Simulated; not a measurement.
**Li3Hg: energy and pressure over a range of volumes**

The task here is to estimate one member of a computed series from the others.

Method: DFT LDA, scalar-relativistic.

### The system as given

It takes space group Fm-3m (No. 225, cubic). Conventional cell: a = 6.561 Å, b = 6.561 Å, c = 6.561 Å, α = 90.00°, β = 90.00°, γ = 90.00°. Around Li (site symmetry -43m) lie 4 Li at 2.84 Å and 4 Hg at 2.84 Å. Li (site symmetry m-3m) is surrounded by 8 Li at 2.84 Å. Hg (site symmetry m-3m) is surrounded by 8 Li at 2.84 Å.

As a file:

```xyz
4
Lattice="0.0000 3.2805 3.2805 3.2805 0.0000 3.2805 3.2805 3.2805 0.0000" Properties=species:S:1:pos:R:3 pbc="T T T"
Li    1.6402    1.6402    1.6402
Li    4.9207    4.9207    4.9207
Li    3.2805    3.2805    3.2805
Hg    0.0000    0.0000    0.0000
```

The cell is a deposited one (Crystallography Open Database entry 1539517); the temperature and pressure of the measurement aren't taken into account, and nothing was relaxed.

Atoms are numbered in the order of the input: Li1, Li2, Li3, Hg4.

Set-up of the first run:

Contents of input.yaml:

```yaml
crystal:
  lattice:
    - [0.0, 3.2135322296, 3.2135322296]
    - [3.2135322296, 0.0, 3.2135322296]
    - [3.2135322296, 3.2135322296, 0.0]
  atoms:
    - { symbol: Li, position: [0.25, 0.25, 0.25] }
    - { symbol: Li, position: [0.75, 0.75, 0.75] }
    - { symbol: Li, position: [0.5, 0.5, 0.5] }
    - { symbol: Hg, position: [0.0, 0.0, 0.0] }
kpoints:
  mp_grid: { grid: [10, 10, 10] }
  band_path:
    path:
      - [0.0, 0.0, 0.0]
      - [0.5, 0.0, 0.5]
      - [0.625, 0.25, 0.625]
      - [0.375, 0.375, 0.75]
      - [0.0, 0.0, 0.0]
      - [0.5, 0.5, 0.5]
      - [0.5, 0.25, 0.75]
      - [0.5, 0.0, 0.5]
    npoints: 5
scf:
  occupations: { method: fermi_dirac, width: 0.08 }
hamiltonian:
  xc: lda
  pseudopotentials: { kind: all_electron, lapw: { basis_error: 0.0005 } }
output:
  forces: true
  stress: true
  eigenvalues: true
```

Run with:

```
> dft run input.yaml --threads 1 --pin off --max-ram 4096MiB --backend cpu --events-out ev --progress --plain --runs-dir out
```

Steps of the session up to this table: Volume × 0.94, LAPW; Volume × 0.94, PAW; Volume × 0.94, crystal datasets; Volume × 0.98, LAPW; Volume × 0.98, PAW; Volume × 0.98, crystal datasets; Volume × 1.01, LAPW; Volume × 1.01, PAW; Volume × 1.01, crystal datasets; Volume × 1.04, LAPW; Volume × 1.04, PAW; Volume × 1.04, crystal datasets.

One of the session's tables, all rows but one given; the rest of the session is left out.

It belongs to the step «The equation of state». 

| method | volume (Å³/atom) | pressure (GPa) |
| --- | --- | --- |
| LAPW | 16.593 | -1.54 |
| LAPW | 17.299 | -2.51 |
| LAPW | 17.652 | -2.92 |
| LAPW | 17.828 | -3.11 |
| LAPW | 18.358 | -3.61 |
| PAW | 16.593 | -1.55 |
| PAW | 17.299 | ? |
| PAW | 17.652 | -2.93 |
| PAW | 17.828 | -3.12 |
| PAW | 18.358 | -3.62 |
| crystal datasets | 16.593 | -1.54 |
| crystal datasets | 17.299 | -2.52 |
| crystal datasets | 17.652 | -2.92 |
| crystal datasets | 17.828 | -3.11 |
| crystal datasets | 18.358 | -3.61 |

**Question.** Estimate the row for PAW, 17.299.

The run gave: pressure (GPa): -2.53. In the column «pressure (GPa)» it lies between crystal datasets, 17.652 (-2.92) and crystal datasets, 17.299 (-2.52).

To keep in mind: Warnings in the runs' records: gradients without spin orbit, crystal datasets made.

Run times: 15 timed runs behind this (inputs of 4 atoms) took 2.5 to 19 s of wall time each (median 4 s), on one thread of Intel Xeon 6975P-C (Granite Rapids). The hosts were shared with other jobs. The program was a development build.
